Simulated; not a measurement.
Input and command of a calculation (plane waves; scalar-relativistic PAW potentials unless the input names others):

```yaml
crystal:
  lattice:
    - [0.0, 2.5052035526, 2.5052035526]
    - [2.5052035526, 0.0, 2.5052035526]
    - [2.5052035526, 2.5052035526, 0.0]
  atoms:
    - { symbol: Zr, position: [0.0, 0.0, 0.0] }
    - { symbol: S, position: [0.5, 0.5, 0.5] }
basis:
  ecutwfc: 420
kpoints:
  mp_grid: { grid: [14, 14, 14] }
hamiltonian:
  xc: pbe
  hubbard: { sites: [{ species: S, l: f, u_eff: 30.0 }] }
scf:
  occupations: { method: gaussian, width: 0.1 }
  max_iter: 60
output:
  forces: true
  eigenvalues: true
  stress: true
```

```bash
dft run input.yaml --threads 1 --pin off --max-ram 2560MiB --backend cpu --events-out ev --progress --plain --runs-dir out
```

Problem. Will this input run?

Solution. The program refuses it, because of a U on a shell that isn't there (hamiltonian.hubbard: not typed → {"sites": [{"species": "S", "l": "f", "u_eff": 30.0}]}). Without that key it is accepted.

Abridged log:
```
Error: inconsistent input (hamiltonian.hubbard.sites[].l, hamiltonian.hubbard.sites[].shell): the file of S doesn't list 4f, and it can't be added: PBE doesn't bind the shell 4f of the free atom, whose level lies at +1.13 eV. Type an atom or ion with it (hamiltonian.pseudopotentials.projection_atoms), take another file or name another shell
```